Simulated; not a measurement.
LiPb under changes of volume

One of the cells (21.844 Å³/atom); the others are scaled copies at fixed shape and fractional positions:

```
CELL_PARAMETERS angstrom
3.52200 0.00000 0.00000
0.00000 3.52200 0.00000
0.00000 0.00000 3.52200
ATOMIC_POSITIONS crystal
Pb 0.00000 0.00000 0.00000
Li 0.50000 0.50000 0.50000
```

| Quantity | Value |
| --- | --- |
| Program | unnamed code |
| Functional | RPBE |
| Potentials or basis | built-in PAW |
| Cutoff | 420 eV (not typed: the program's choice for these potentials) |
| k mesh | 8 × 8 × 8 |
| Occupations | fermi-dirac, width 0.02 eV |
| Spin | no spin polarisation |

```csv
volume (Å³/atom),energy over the lowest point (meV/atom),pressure (GPa)
20.534,49.97,5.7
20.971,35.71,4.7
21.407,24.11,3.8
21.844,14.98,2.9
22.281,8.06,2.2
22.718,?,?
23.155,0.00,0.8
```

**Question.** What does the run at 22.718 Å³/atom give?

**Answer.** Energy over the lowest point 3.13 meV/atom; pressure 1.5 GPa.

Worked out: A Birch-Murnaghan fit of order 3 (a polynomial in V^(-2/3)) to the other rows has its minimum at 23.80 Å³/atom, just outside them, with B0 = V·E''(V) = 28 GPa and B' = 4.3. It gives 3.12 meV/atom at 22.718 Å³/atom, against the run's 3.13, and -dE/dV = 1.5 GPa, against 1.5.

Energies are extrapolated to zero smearing.

Caveats: the PAW data sets come from PBE, with cores solved anew for the run's functional, which leaves a small shift of forces and pressure.

Time and hardware: 7 timed runs behind this (RPBE single point; inputs of 2 atoms) took 0.8 to 1.2 s of wall time each (median 0.81 s), on 2 threads of Arm Neoverse V1. Launch command: `dft run input.yaml --threads 2 --pin off --max-ram 5632MiB --backend cpu --events-out ev --progress --plain --runs-dir out`. The hosts were shared, so the times are rough. The program was a development build.
